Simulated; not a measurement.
TiRu: what relativity and spin–orbit coupling change

```
CELL_PARAMETERS angstrom
3.06700 0.00000 0.00000
0.00000 3.06700 0.00000
0.00000 0.00000 3.06700
ATOMIC_POSITIONS crystal
Ti 0.50000 0.50000 0.50000
Ru 0.00000 0.00000 0.00000
```

Atoms are numbered in the order listed.

The conventional cell has a = 3.067 Å, b = 3.067 Å, c = 3.067 Å, α = 90.00°, β = 90.00°, γ = 90.00°. Ti (atom 1) is surrounded by 8 Ru at 2.66 Å. Ru (atom 2) is surrounded by 8 Ti at 2.66 Å.

The cell is COD entry 1527977, as deposited and not checked against the literature; nothing was relaxed.

One fixed cell is solved with PBE by LAPW (all electrons) under different relativistic treatments. Pressure is positive in compression.

Sampling and basis: a Γ-centred 13×13×13 k mesh, Fermi–Dirac smearing of 0.08 eV, basis error target 0.5 meV/atom, no spin polarisation.

```tsv
setting	P (GPa)	lowest level at Γ above −25 eV, from the valence-band top or, without a gap, the Fermi level (eV)
scalar-relativistic	3.01	-7.27
non-relativistic	?	-6.68
with spin–orbit coupling	?	-7.27
```

(1) Fill in "P (GPa)" for the row "non-relativistic".

(2) What belongs in the row "with spin–orbit coupling", column "P (GPa)"?

Results:

(1) 6.71.

(2) 3.06.

Cost: 3 timed runs behind this (inputs of 2 atoms) needed 12 s to 4.5 min of wall time each, on one thread (processor not recorded). The program was a development build.
